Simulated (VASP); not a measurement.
# CeN (Fm-3m) in VASP: notebook, part 2 of 2

VASP 6.6.1. Earlier steps stand in the parts before.

**5. Single point, PBE, collinear spin, ferromagnetic start**

File INCAR:

```
SYSTEM = CeN
PREC = Accurate
ENCUT = 520
EDIFF = 1E-7
ISMEAR = 0
SIGMA = 0.025
LREAL = .False.
LASPH = .True.
NELM = 120
ALGO = Normal
ISIF = 2
LWAVE = .False.
LCHARG = .False.
ISPIN = 2
MAGMOM = 1 0
LORBIT = 11
LMAXMIX = 6
GGA = PE
NBANDS = 20
```

File KPOINTS:

```
Automatic mesh
0
Gamma
  9 9 9
  0 0 0
```

File POSCAR:

```
CeN
1.0
    0.0000000000      2.5055000000      2.5055000000
    2.5055000000      0.0000000000      2.5055000000
    2.5055000000      2.5055000000      0.0000000000
Ce N
1 1
Direct
    0.0000000000      0.0000000000      0.0000000000
    0.5000000000      0.5000000000      0.5000000000
```

Potentials or basis: VASP PAW PBE potentials, release 64 (Ce, N).

Run with:

```bash
$ cat potpaw_PBE.64/Ce/POTCAR potpaw_PBE.64/N/POTCAR > POTCAR
$ mpirun -np 1 vasp_std > vasp.out
```

OUTCAR:

```text
SYSTEM = CeN
   PREC = Accurate
   ENCUT = 520
   EDIFF = 1E-7
   ISMEAR = 0
   LREAL = .False.
   LASPH = .True.
   NELM = 120
   ISIF = 2
   ISPIN = 2
   LORBIT = 11
   GGA = PE

 ion  position               nearest neighbor table
   1  0.000  0.000  0.000-
   2  0.500  0.500  0.500-

  LATTYP: Found a face centered cubic cell.
 ALAT       =     5.0110000000

  Lattice vectors:

 A1 = (   0.0000000000,   2.5055000000,   2.5055000000)
 A2 = (   2.5055000000,   0.0000000000,   2.5055000000)
 A3 = (   2.5055000000,   2.5055000000,   0.0000000000)

Analysis of symmetry for initial positions (statically):
=====================================================================
 Subroutine PRICEL returns:
 Original cell was already a primitive cell.

 Routine SETGRP: Setting up the symmetry group for a
 face centered cubic supercell.

 Subroutine GETGRP returns: Found 48 space group operations
 (whereof 48 operations were pure point group operations)
 out of a pool of 48 trial point group operations.

The static configuration has the point symmetry O_h .

Analysis of symmetry for dynamics (positions and initial velocities):
=====================================================================
 Subroutine PRICEL returns:
 Original cell was already a primitive cell.

 Routine SETGRP: Setting up the symmetry group for a
 face centered cubic supercell.

 Subroutine GETGRP returns: Found 48 space group operations
 (whereof 48 operations were pure point group operations)
 out of a pool of 48 trial point group operations.

The dynamic configuration has the point symmetry O_h .

Analysis of structural, dynamic, and magnetic symmetry:
[... 154 lines left out ...]
  ---------------------------------------------------
  ext. energy  EPLUGINS =         0.00000000
  ---------------------------------------------------
  free energy    TOTEN  =       -17.24979919 eV

  energy without entropy =      -17.24963470  energy(sigma->0) =      -17.24971694

 E-fermi :   8.9051     XC(G=0): -11.7635

 val. band max:        8.8941458079   @ k =  -0.2222   0.2222   0.0000
 cond. band min:       8.9324522203   @ k =  -0.1111   0.1111   0.0000
 fundamental gap:      0.0383064124
 Fermi energy:         8.9051181827

 spin component 1

 k-point     1 :       0.0000    0.0000    0.0000
  band No.  band energies     occupation
      1     -25.4953      1.00000
      2      -7.2671      1.00000
      3      -7.2671      1.00000
      4      -7.2671      1.00000
      5      -4.4011      1.00000
      6       6.8344      1.00000
[... 541 lines left out ...]
     19      16.6357      0.00000
     20      16.6357      0.00000

 [... further k-points ...]

 spin component 2

 k-point     1 :       0.0000    0.0000    0.0000
  band No.  band energies     occupation
      1     -25.4133      1.00000
      2      -7.1971      1.00000
      3      -7.1971      1.00000
      4      -7.1971      1.00000
      5      -4.4120      1.00000
      6       6.8561      1.00000
[... 541 lines left out ...]
     19      16.7217      0.00000
     20      16.7217      0.00000

 [... further k-points ...]

------------------------ aborting loop because EDIFF is reached ----------------------------------------

  FORCE on cell =-STRESS in cart. coord.  units (eV):
  Direction    XX          YY          ZZ          XY          YZ          ZX
  --------------------------------------------------------------------------------------
  -------------------------------------------------------------------------------------
  Total        0.7005124      0.7005124      0.7005124     -0.0000000     -0.0000000     -0.0000000
  in kB       35.6790414     35.6790414     35.6790414     -0.0000000     -0.0000000     -0.0000000
  external PRESSURE =      35.6790414 kB  Pullay stress =       0.0000000 kB

 VOLUME and BASIS-vectors are now :
 -----------------------------------------------------------------------------
  energy-cutoff  :      520.00
  volume of cell :       31.46
      direct lattice vectors                 reciprocal lattice vectors
     0.000000000  2.505500000  2.505500000    -0.199560966  0.199560966  0.199560966
     2.505500000  0.000000000  2.505500000     0.199560966 -0.199560966  0.199560966
     2.505500000  2.505500000  0.000000000     0.199560966  0.199560966 -0.199560966

 POSITION                                       TOTAL-FORCE (eV/Angst)
 -----------------------------------------------------------------------------------
      0.00000      0.00000      0.00000        -0.000000     -0.000000     -0.000000
      2.50550      2.50550      2.50550         0.000000      0.000000      0.000000
 -----------------------------------------------------------------------------------
    total drift:                                0.000000      0.000000      0.000000

  FREE ENERGIE OF THE ION-ELECTRON SYSTEM (eV)
  ---------------------------------------------------
  free  energy   TOTEN  =       -17.2497991885 eV

  energy  without entropy=      -17.2496347010  energy(sigma->0) =      -17.24971694

 total charge

# of ion       s       p       d       f       tot
--------------------------------------------------
    1        2.033   5.760   1.011   0.938   9.743
    2        1.270   2.371   0.000   0.000   3.641
--------------------------------------------------
tot          3.303   8.131   1.011   0.938  13.383

 magnetization (x)

# of ion       s       p       d       f       tot
--------------------------------------------------
    1       -0.000  -0.001   0.016   0.160   0.174
    2       -0.001  -0.012   0.000   0.000  -0.013
--------------------------------------------------
tot         -0.001  -0.013   0.016   0.160   0.161
```

OSZICAR:

```text
N       E                     dE             d eps       ncg     rms          rms(c)
DAV:   1     0.127598938844E+03    0.12760E+03   -0.71695E+03  2944   0.112E+03
DAV:   2    -0.496831876517E+01   -0.13257E+03   -0.10297E+03  2972   0.198E+02
[... 11 lines left out ...]
DAV:  14    -0.172498190963E+02   -0.10438E-04   -0.38287E-04  3204   0.143E-01    0.624E-02
DAV:  15    -0.172497999085E+02    0.19188E-04   -0.55846E-05  4688   0.566E-02    0.202E-02
DAV:  16    -0.172498006467E+02   -0.73816E-06   -0.50619E-06  3228   0.140E-02    0.142E-02
DAV:  17    -0.172497995651E+02    0.10816E-05   -0.37618E-06  4300   0.139E-02    0.311E-03
DAV:  18    -0.172497992567E+02    0.30839E-06   -0.69456E-07  3480   0.579E-03    0.113E-03
DAV:  19    -0.172497991885E+02    0.68163E-07   -0.15910E-08  1504   0.107E-03
   1 F= -.17249799E+02 E0= -.17249717E+02  d E =-.164487E-03  mag=     0.1912
```

It took 36 s on 1 thread of Intel Xeon 6975P-C (Granite Rapids), shared host; peak memory 0.2 GiB.

What came out:

| Property | Result |
| --- | --- |
| Free energy | -17.2498 eV |
| Pressure | 3.6 GPa |
| Band gap on the k mesh | none (metal or under the smearing width) |
| Net moment | 0.19 μB per cell |
| Site moments | Ce +0.17; N -0.01 μB |
| Valence electrons inside the program's atomic spheres | Ce 9.74; N 3.64 |

Caveat: the magnetic or orbital state may not be the lowest; spin-orbit coupling is left out, which moves the levels of the heavy elements; without U or exact exchange the f levels are misplaced, which can shift volumes.

**6. The runs side by side**

| level | potentials or basis | cutoff (eV) | smearing | gap on the mesh (eV) | pressure (GPa) | moment (μB) |
| --- | --- | --- | --- | --- | --- | --- |
| LDA | VASP PAW LDA potentials, release 54 (Ce, N) | 520 | gaussian 0.05 eV | none | -4.7 | 0.00 |
| LDA | VASP PAW LDA potentials, release 64 (Ce_GW, N_GW) | 550 | gaussian 0.05 eV | none | -4.7 | 0.13 |
| PBE | VASP PAW PBE potentials, release 64 (Ce, N) | 520 | gaussian 0.025 eV | none | 3.6 | 0.19 |

Alike in all rows: task single point; spin collinear, ferromagnetic start; cell as given; k mesh 9 × 9 × 9.

Caveats: the magnetic or orbital state may not be the lowest; spin-orbit coupling is left out, which moves the levels of the heavy elements; without U or exact exchange the f levels are misplaced, which can shift volumes.

Total energies depend on the potentials used, so only differences within one code and one set of settings carry meaning.
